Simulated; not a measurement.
The system is MoS2.

```
Mo S
1.0
     1.58000    0.91221    6.15000
    -1.58000    0.91221    6.15000
     0.00000   -1.82443    6.15000
Mo S
1 2
Direct
  0.00000 0.00000 0.00000
  0.41700 0.41700 0.41700
  0.25000 0.25000 0.25000
```

Measurements of this composition are mostly on another form, of space group No. 194.

Base run:

| Property | Result |
| --- | --- |
| Program | unnamed code |
| Functional | PBE |
| Potentials or basis | all-electron LAPW, scalar-relativistic |
| Cutoff | 246 eV (chosen from the basis error) |
| Basis error allowed | 0.002 eV/atom |
| k mesh | 10 × 10 × 10 |
| Occupations | fermi-dirac, width 0.05 eV |
| Spin | no spin polarisation |

Its results: band gap on the k mesh 0.96 eV, indirect (least direct gap 1.96 eV); pressure 5.4 GPa; largest force 0.522 eV/Å.

Problem. After a change of settings the same cell gave: band gap on the k mesh 0.91 eV, indirect (least direct gap 1.96 eV); pressure 0.4 GPa; largest force 0.260 eV/Å. Which change was it?
A. functional from PBE to r2SCAN
B. functional from PBE to PBEsol
C. functional from PBE to LDA

Solution. B.

PBEsol binds more tightly than PBE, so the same cell stands under less pressure.

Wall time of the runs with 3 atoms in the input: LDA band structure, 50 s; PBEsol band structure, 51 s; PBE band structure, 51 s; r2SCAN band structure, 55 s. They ran on 2 threads of Arm Neoverse V2. This isn't a like-for-like benchmark. The hosts were shared, so the times are rough. The program was a development build.
